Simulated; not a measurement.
RbAu:

```xyz
2
Lattice="4.0980 0.0000 0.0000 0.0000 4.0980 0.0000 0.0000 0.0000 4.0980" Properties=species:S:1:pos:R:3 pbc="T T T"
Au    0.0000    0.0000    0.0000
Rb    2.0490    2.0490    2.0490
```

Base run:

* Program: an electronic-structure code
* Functional: PBEsol
* Potentials or basis: built-in PAW
* Cutoff: 420 eV
* Density cutoff: 1680 eV
* k mesh: 7 × 7 × 7
* Occupations: fermi-dirac, width 0.05 eV
* Spin: no spin polarisation

Its results: pressure -0.8 GPa.

Q: The run is repeated on the same cell with these changes: functional from PBEsol to r2SCAN; cutoff from 420 eV to 500 eV; density cutoff from 1680 eV to 2000 eV. What comes out?

A: Pressure 0.0 GPa.

Caveats: the PAW data sets come from PBE, with cores solved anew for the run's functional, which leaves a small shift of forces and pressure.

Not every run made on this cell is shown here.

Timing: of two timed runs behind this (inputs of 2 atoms), the shorter took 2.3 s of wall time and the longer 3.9 s, on 2 threads of Intel Xeon Platinum 8259CL (Skylake/Cascade Lake). The hosts were shared with other jobs. The program was a development build.
